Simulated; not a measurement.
**Al3Cu2 on a mismatched substrate**

All numbers below come from DFT PBEsol, scalar-relativistic, plane waves, PAW. Settings: 420 eV cutoff, 12×12×8 k-mesh, Gaussian smearing of 0.10 eV, no spin polarisation.

Reference structure (relaxed):

```
Al Cu
1.0
     4.09859    0.00000    0.00000
    -2.04929    3.54948    0.00000
     0.00000    0.00000    4.98210
Al Cu
3 2
Direct
  0.00000 0.00000 0.00000
  0.33333 0.66667 0.35151
  0.66667 0.33333 0.64849
  0.33333 0.66667 0.84229
  0.66667 0.33333 0.15771
```

The a-b plane is strained alike in both directions, as on a substrate, while c and the atoms relax within the symmetry that the strain leaves. Stress is positive in compression; energies are free energies at the smearing used, per atom. In a metal the modulus and the response of c depend on the k mesh and the smearing, and in simple metals such as Al they can be off by tens of per cent.

```csv
strain (%),c (Å),σ in plane (GPa),ΔE (meV/atom)
-3.0,5.0642,8.85,23.25
-2.0,5.0297,5.79,10.18
-1.0,5.0022,2.81,2.48
+0.0,4.9821,-0.02,0.00
+1.0,4.9618,-2.49,2.33
+2.0,4.9411,-4.61,8.84
+3.0,4.9219,-6.53,19.07
```

Q: Get the biaxial modulus twice, from the stresses and from the energies of the innermost pair.

A: From stress: M = −Δσ/Δε = (2.81 − (-2.49)) / 0.020 = 265 GPa. Two in-plane directions each store σε/2, so the energy density is Mε²: M = (mean ΔE)/(V ε²) = 2.40 meV / (14.496 Å³ × 0.010²) × 0.16022 GPa Å³/meV = 266 GPa. The two agree.

Q: How well does Mε², with M from the stresses, predict the outermost points?

A: 21.6 meV predicted against 23.2 computed at -3.0 %; 21.6 meV predicted against 19.1 computed at +3.0 %. Compression costs more than stretching, the usual sign of bonds that stiffen as they shorten.

Q: How does c respond, and up to what thickness can a film with 1 % or 2 % misfit stay coherent on a thick substrate?

A: c answers with ε_c = −0.41 ε. In an isotropic solid that ratio is 2ν/(1 − ν), so ν = r/(2 + r) = 0.17. A film of thickness h stores Mε²h per area, 26.5 mJ/m² per nm at 1 %. The Matthews–Blakeslee balance for pure edge misfit dislocations, h = b/(8πf(1 + ν)) × (ln(h/b) + 1), with b taken as the in-plane vector a = 4.10 Å, solved by iteration, gives 4.8 nm at f = 1 % and 1.7 nm at 2 %. This is an isotropic estimate in which the moduli cancel; the real Burgers vector, glide system, anisotropy and slow kinetics can shift it by a factor of a few, mostly upward.

Wall time of the runs with 5 atoms in the input, where recorded: PBEsol single point, 5 s on one thread of AMD EPYC 9R45 (Zen 5); PBEsol cell relaxation (6 runs), 1.9 to 3 min each on one thread of Arm Neoverse N1. Launch command: `dft run input.yaml --threads 1 --pin off --max-ram 2560MiB --backend cpu --events-out ev --progress --plain --runs-dir out`. Each time covers all that its run computed. The hosts were shared with other jobs. The program was a development build.
